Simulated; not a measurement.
**Two inputs for HfO2 with Ta replacing Hf**

This input was run with an electronic-structure code:

```yaml
crystal:
  lattice:
    - [0.0, 5.115, 5.115]
    - [5.115, 0.0, 5.115]
    - [5.115, 5.115, 0.0]
  atoms:
    - { symbol: Ta, position: [0.0, 0.0, 0.0] }
    - { symbol: Hf, position: [0.0, 0.0, 0.5] }
    - { symbol: Hf, position: [0.0, 0.5, 0.0] }
    - { symbol: Hf, position: [0.0, 0.5, 0.5] }
    - { symbol: Hf, position: [0.5, 0.0, 0.0] }
    - { symbol: Hf, position: [0.5, 0.0, 0.5] }
    - { symbol: Hf, position: [0.5, 0.5, 0.0] }
    - { symbol: Hf, position: [0.5, 0.5, 0.5] }
    - { symbol: O, position: [0.125, 0.125, 0.125] }
    - { symbol: O, position: [0.125, 0.125, 0.625] }
    - { symbol: O, position: [0.125, 0.625, 0.125] }
    - { symbol: O, position: [0.125, 0.625, 0.625] }
    - { symbol: O, position: [0.625, 0.125, 0.125] }
    - { symbol: O, position: [0.625, 0.125, 0.625] }
    - { symbol: O, position: [0.625, 0.625, 0.125] }
    - { symbol: O, position: [0.625, 0.625, 0.625] }
    - { symbol: O, position: [0.375, 0.375, 0.375] }
    - { symbol: O, position: [0.375, 0.375, 0.875] }
    - { symbol: O, position: [0.375, 0.875, 0.375] }
    - { symbol: O, position: [0.375, 0.875, 0.875] }
    - { symbol: O, position: [0.875, 0.375, 0.375] }
    - { symbol: O, position: [0.875, 0.375, 0.875] }
    - { symbol: O, position: [0.875, 0.875, 0.375] }
    - { symbol: O, position: [0.875, 0.875, 0.875] }
total_charge: 1
kpoints:
  mp_grid: { grid: [3, 3, 3] }
scf:
  occupations: { method: gaussian, width: 0.2 }
hamiltonian:
  xc: pbesol
  pseudopotentials: { kind: paw }
  hubbard: { sites: [{ species: Ta, l: d, u_eff: 8.0 }], double_counting: amf }
output:
  forces: true
  stress: true
  populations: true
  efg:
    quadrupole_moments_barn: { Ta: 3.17, Hf: 3.365, O: -0.02558 }
    contact_densities: true
```

```sh
dft run input.yaml --threads 1 --pin off --max-ram 3072MiB --backend cpu --events-out ev --progress --plain --runs-dir out
```

It converged. Of its output the block on the nuclei alone is shown, without the SCF iterations, energies, forces and stress (one atom of each set):

```
--- PAW observables at the nuclei: V_zz in 10²¹ V/m², potentials from the cell's mean, atoms counted from 1 ---
  atom   1  Ta V_zz =    -0.000000   η = 0.0000   by run symmetry: forbidden   C_q = -0.0000 MHz
            electrostatic potential = -14489.681683 V   contact ρ = 8144163.472640 e/Å³
  atom   2  Hf V_zz =    -3.002700   η = 0.5158   by run symmetry: allowed   C_q = -244.3157 MHz
            electrostatic potential = -14180.083558 V   contact ρ = 7519016.992314 e/Å³
  atom   8  Hf V_zz =    -0.000000   η = 0.0000   by run symmetry: forbidden   C_q = -0.0000 MHz
            electrostatic potential = -14180.238137 V   contact ρ = 7519015.642219 e/Å³
  atom   9  O  V_zz =    +3.338786   η = 0.0000   by run symmetry: allowed   C_q = -2.0651 MHz
            electrostatic potential = -630.315886 V   contact ρ = 2143.195114 e/Å³
  atom  12  O  V_zz =    +0.260551   η = 0.0000   by run symmetry: allowed   C_q = -0.1612 MHz
            electrostatic potential = -630.831719 V   contact ρ = 2142.916083 e/Å³
```

(1) Can these gradients be trusted, and how do they compare with a run on standard settings?

Results:

(1) As results of these settings, within the limits told below. Against the standard input the change is `scf.occupations.method`: fermi_dirac → gaussian; `scf.occupations.width`: 0.01 → 0.2; `hamiltonian.xc`: pbe → pbesol; `hamiltonian.hubbard`: not typed → {sites: [{species: Ta, l: d, u_eff: 8.0}], double_counting: amf}. A site carries the number of its first atom; V_zz in 10²¹ V/m².

```tsv
site	V_zz standard	η standard	V_zz here	η here
Ta	0.00	–	0.00	–
Hf2	-3.41	0.93	-3.00	0.52
O9	2.45	0.00	3.34	0.00
O12	0.20	0.00	0.26	0.00
```

The largest change of V_zz is on O9, from 2.45 to 3.34. In per cent, |V_zz| changes by -12 on Hf, +36 on O (all sites that start above 0.5). Where |V_zz| stays above 0.1, η moves most on Hf2, from 0.93 to 0.52. Other sites without a gradient aren't listed. Its pressure is -11 GPa, against -3 GPa in the reference run. SCF iterations: 10 and 13.

On the reference run: The defect repeats with the cell of 24 atoms, so it feels its images: sites between two images don't show the values beside a lone defect, and zeros or small values of η there can come from the images' arrangement. This high-symmetry form of HfO2 is unstable when cold, to shifts of the oxygen columns, towards the tetragonal form. The symmetry of the cell holds that distortion back, wholly or in part, and it would change the field gradients, the more the larger the distortion. A uniform background compensates the cell's charge. Without spin–orbit coupling the gradients at and beside Hf and Ta can be off by some per cent, at some sites by more. The neighbours have not yet relaxed around the defect (largest force 1.4 eV/Å), so a real crystal will differ.

Time and hardware: of two timed runs behind this (inputs of 24 atoms), the shorter took 16 s of wall time and the longer 17 s, on one thread of Intel Xeon 6975P-C (Granite Rapids). The hosts were shared, so the times are rough. The program was a development build.
